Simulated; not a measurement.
What DFT gives for NaPPdS4

```
S Pd P Na
1.0
     0.00000    7.23596    0.00000
     7.23596    0.00000    0.00000
     3.61798    3.61798   -6.05561
S Pd P Na
8 2 2 2
Direct
  0.29176 0.49100 0.71724
  0.49100 0.99100 0.71724
  0.99100 0.79176 0.71724
  0.79176 0.29176 0.71724
  0.20824 0.70824 0.28276
  0.00900 0.20824 0.28276
  0.50900 0.00900 0.28276
  0.70824 0.50900 0.28276
  0.00000 0.50000 0.00000
  0.50000 0.00000 0.00000
  0.25000 0.75000 0.50000
  0.75000 0.25000 0.50000
  0.25000 0.25000 0.50000
  0.75000 0.75000 0.50000
```

Single point with PBE, no spin polarisation. Cutoff 420 eV, PAW datasets, 4×4×4 Γ-centred k mesh, fermi-dirac filling (width 0.1 eV).

**Question.** What does the stress say?

**Answer.** The pressure is 5.1 GPa (compression positive), so with the atoms held at these fractions the cell would first expand; the forces are large, so a full relaxation may end otherwise. The principal stresses 4.0, 4.0, 7.3 GPa differ, so its shape would change too.

**Question.** Is there a gap, and of what kind?

**Answer.** The gap is 1.18 eV, indirect (the least direct gap found is 1.44 eV).

**Question.** Is it stable against the elements?

**Answer.** -0.56 eV an atom against the elements' usual phases (free molecules for gases, crystals otherwise, with no correction for O₂ or N₂), so it is bound against them; other compounds may still compete. Relaxing would lower it.

**Question.** Give the Bader charges.

**Answer.** Bader charges in e: Na +0.87, P +1.57, Pd +0.33, S -0.69. In the mean P gives up most and S takes most.

**Question.** Where is the largest force?

**Answer.** The largest is on S2 (and as large on other atoms): 0.83 eV/Å, components (-0.57, -0.57, -0.22). It makes 155° with the line to a nearest neighbour, P12 at 2.02 Å, pointing away from it.

Origin: a database entry at a rescaled volume.

It took 3.4 min on 1 thread of Arm Neoverse V1, with other jobs on the host, peak memory 1.1 GiB, starting from a saved density. The time holds forces, stress, Bader, DOS, bands, ELF.
